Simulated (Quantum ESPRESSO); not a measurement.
The system is LaN.

```
La N
1.0
     4.45848    0.00000    0.00000
     0.00000    4.45848    0.00000
     0.00000    0.00000    3.75611
La N
2 2
Direct
  0.00000 0.50000 0.73851
  0.50000 0.00000 0.26149
  0.00000 0.00000 0.00000
  0.50000 0.50000 0.00000
```

The cell comes from a database or a generator and needn't be the stable form of this composition.

```yaml
Program: Quantum ESPRESSO 7.5
Task: phonons
Functional: LDA
Potentials_or_basis: GBRV 1.5 LDA
Cutoff: 612 eV
Density_cutoff: 4898 eV
k_mesh: 4 × 4 × 6, shifted
Occupations: fermi-dirac, width 0.05 eV
Spin: no spin polarisation
Form_of_the_LDA_correlation: PZ81
Mixing_beta: 0.5
Most_SCF_iterations: 120
SCF_threshold: 8e-10 Ry
```

The cell and the atoms were relaxed first, to 16.89 Å³/atom (a = 4.361 Å, b = 4.361 Å, c = 3.552 Å, α = 90.00°, β = 90.00°, γ = 90.00°), and the response was taken there.

The first run showed a gap, so the response started from a second, tighter run with fixed occupations.

Problem. Where do the zone-centre optical modes lie?

Solution. Eg at 159 cm⁻¹ (Raman); A1g at 161 cm⁻¹ (Raman); B1g at 232 cm⁻¹ (Raman); Eu at 281 cm⁻¹ (IR); A2u at 341 cm⁻¹ (IR); Eg at 433 cm⁻¹ (Raman). Polar modes are given without the macroscopic field (transverse values).

Optical modes at Γ, degenerate ones joined, polar ones without the macroscopic field:
| cm⁻¹ | components | symmetry | active in | IR intensity, summed ((D/Å)²/amu) |
| --- | --- | --- | --- | --- |
| 159 | 2 | Eg | Raman | 0.00 |
| 161 | 1 | A1g | Raman | 0.00 |
| 232 | 1 | B1g | Raman | 0.00 |
| 281 | 2 | Eu | IR | 169.78 |
| 341 | 1 | A2u | IR | 29.55 |
| 433 | 2 | Eg | Raman | 0.00 |

Run time: the LDA phonon run behind this took 15 min of wall time on one thread of Arm Neoverse V2. The host was shared with other jobs.
